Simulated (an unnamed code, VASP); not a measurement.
One calculation of MgTe, two programs

The input INCAR:

```
ALGO = Normal ; EDIFF = 1E-7
EDIFFG = -0.005 ; ENCUT = 600
GGA = CA ; IBRION = 2
ISIF = 3 ; ISMEAR = 0
LASPH = T ; LCHARG = F
LREAL = F ; LWAVE = F
NELM = 100 ; NSW = 100
PREC = Accurate ; SIGMA = 0.02
```

KPOINTS

```
k-points
0
Gamma
  9 9 4
```

The input POSCAR:

```
MgTe
1.0
    4.2142942202      0.0000000000      0.0000000000
   -2.1071471101      3.6496858537      0.0000000000
    0.0000000000      0.0000000000      6.8621117800
Mg Te
2 2
Direct
    0.0000000000      0.0000000000      0.5000000000
    0.0000000000      0.0000000000      0.0000000000
    0.3333333300      0.6666666700      0.2500000000
    0.6666666700      0.3333333300      0.7500000000
```

Input for the unnamed code:

```yaml
crystal:
  lattice:
    - [4.2142942202, 0.0, 0.0]
    - [-2.1071471101, 3.6496858537, 0.0]
    - [0.0, 0.0, 6.86211178]
  atoms:
    - { symbol: Mg, position: [0.0, 0.0, 0.5] }
    - { symbol: Mg, position: [0.0, 0.0, 0.0] }
    - { symbol: Te, position: [0.33333333, 0.66666667, 0.25] }
    - { symbol: Te, position: [0.66666667, 0.33333333, 0.75] }
basis:
  ecutwfc: 420
kpoints:
  mp_grid: { grid: [9, 9, 4] }
hamiltonian:
  xc: lda
scf:
  occupations: { method: gaussian, width: 0.02 }
output:
  forces: true
  stress: true
  eigenvalues: true
relax:
  adjacent_minimum: "off"
  f_tol: 0.005
  max_steps: 80
  cell: { stress_tol: 0.05 }
```

The cell comes from a database or a generator and needn't be the stable form of this composition.

Alike in both runs: task relaxation of cell and atoms; functional LDA; k mesh 9 × 9 × 4; occupations gaussian, width 0.02 eV; no spin polarisation.

|  | VASP | unnamed code |
| --- | --- | --- |
| version | VASP 6.6.1 | unnamed code |
| potentials or method | VASP PAW LDA potentials, release 64 (Mg, Te) | scalar-relativistic, plane waves, PAW |
| plane-wave cutoff (eV) | 600 | 420 |
| valence electrons in the cell | 16 | 52 |

VASP gave:

| Property | Result |
| --- | --- |
| gap on the k mesh at the Fermi level, each at its own relaxed structure (eV) | 0.74 |
| relaxed volume (Å³/atom) | 24.93 |
| relaxed cell length with the largest relative difference (Å) | 6.737 |
| energy change over the relaxation (meV/atom) | -13 |

Problem. What did the unnamed code give for the same quantities?

Solution. gap on the k mesh at the Fermi level, each at its own relaxed structure (eV): 0.77; relaxed volume (Å³/atom): 24.99; relaxed cell length with the largest relative difference (Å): 6.744; energy change over the relaxation (meV/atom): -12.

The two sets of potentials don't hold the same shells in valence.

Caveats: spin-orbit coupling is left out, which moves the levels of the heavy elements; an odd mesh through Γ misses points on the zone boundary, where band edges often lie.
